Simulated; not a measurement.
## NaNiO₂ (C2/m): the volume from the results

```
Na Ni O
1.0
     2.66500   -1.43000    0.00000
     2.66500    1.43000    0.00000
    -1.95766    0.00000    5.23600
Na Ni O
1 1 2
Direct
  0.50000 0.50000 0.50000
  0.00000 0.00000 0.00000
  0.27800 0.27800 0.79500
  0.72200 0.72200 0.20500
```

The reference geometry is a structure as deposited in COD; nothing is relaxed.

Settings: PBE, 12×12×6 k mesh, Fermi–Dirac smearing of 0.03 eV. PAW means the program on its default frozen-core files. Site moments are integrated in spheres about the atoms. Start moments (μB): Ni2 1.5.

The cell is scaled evenly, and every run starts from the same moments. Some of the runs:

```csv
V/V₀,cell moment (μB),largest site moment (μB),F − F(V₀) (meV/atom),pressure (GPa)
0.92,1.00,0.72,32,14.3
1.04,1.00,0.74,7,-5.4
1.25,1.00,0.80,188,-19.3
```

Task: Another run of the series gave cell moment (μB) = 1.00, largest site moment (μB) = 0.69, F − F(V₀) (meV/atom) = 268, pressure (GPa) = 53.4. At which V/V₀ was it made?
A. 0.66
B. 0.8
C. 0.74
D. 1.1
E. 0.96
F. 0.86

Result: B. V/V₀ = 0.8.

Task: Another run of the series gave cell moment (μB) = 1.00, largest site moment (μB) = 0.76, F − F(V₀) (meV/atom) = 39, pressure (GPa) = -11.3. At which V/V₀ was it made?
A. 0.86
B. 0.96
C. 0.66
D. 1.1
E. 0.74
F. 0.8

Result: D. V/V₀ = 1.1.

The whole series:

```tsv
V/V₀	cell moment (μB)	largest site moment (μB)	F − F(V₀) (meV/atom)	pressure (GPa)
0.66	1.00	0.65	1111	154.7
0.74	1.00	0.67	525	86.3
0.8	1.00	0.69	268	53.4
0.86	1.00	0.70	114	30.5
0.92	1.00	0.72	32	14.3
0.96	1.00	0.72	7	6.2
1	1.00	0.73	0	-0.3
1.04	1.00	0.74	7	-5.4
1.1	1.00	0.76	39	-11.3
1.25	1.00	0.80	188	-19.3
```

Under strong compression frozen cores are worth checking against an all-electron run. The runs typed with the search for lower states off end where their start leads. These are results for the start and cell typed. The real compound can order otherwise, in a larger cell, or not at all, since semilocal functionals without spin fluctuations often overstate magnetism; near a collapse of the moment, mesh and smearing move it by tens of per cent.

Run times: 10 timed runs behind this (inputs of 4 atoms) took 11 to 22 s of wall time each (median 15 s), on 2 threads of Intel Xeon Platinum 8488C (Sapphire Rapids). Launch command: `dft run input.yaml --threads 2 --pin off --max-ram 6144MiB --backend cpu --events-out ev --progress --plain --runs-dir out`. The hosts were shared, so the times are rough. The program was a development build.
